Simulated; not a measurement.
BW:

```xyz
4
Lattice="1.5809 -4.2411 0.0000 1.5809 4.2411 0.0000 0.0000 0.0000 3.0951" Properties=species:S:1:pos:R:3 pbc="T T T"
W     1.5809    3.0145    0.7738
W     1.5809   -3.0145    2.3213
B     1.5809    0.5176    0.7738
B     1.5809   -0.5176    2.3213
```

The cell comes from a database or a generator and needn't be the stable form of this composition.

Base run:

```yaml
Program: an electronic-structure code
Functional: PBE
Potentials_or_basis: built-in PAW
Cutoff: "420 eV (not typed: the program's choice for these potentials)"
k_mesh: 9 × 9 × 9
Occupations: gaussian, width 0.012 eV
Spin: no spin polarisation
```

Its results: band gap on the k mesh none (metal or under the smearing width); pressure 3.8 GPa; largest force 0.023 eV/Å.

Task: The run is repeated on the same cell with these changes: functional from PBE to r2SCAN; cutoff from 420 eV (not typed: the program's choice for these potentials) to 500 eV (not typed: the program's choice for these potentials); occupations from gaussian, width 0.012 eV to fermi-dirac, width 0.05 eV. What comes out?

Result: Band gap on the k mesh none (metal or under the smearing width); pressure -1.1 GPa; largest force 0.025 eV/Å.

Caveats: spin-orbit coupling is left out, which moves the levels of the heavy elements (some runs); the PAW data sets come from PBE, with cores solved anew for the run's functional, which leaves a small shift of forces and pressure (some runs).

Wall times with 4 atoms in the input: PBE single point, 4.8 s; r2SCAN band structure, 15 s. They ran on one thread of Intel Xeon at 2.3 GHz. Launch command: `dft run input.yaml --threads 1 --pin off --max-ram 3584MiB --backend cpu --events-out ev --progress --plain --runs-dir out`. Each time covers all that its run computed. The hosts were shared, so the times are rough. The program was a development build.
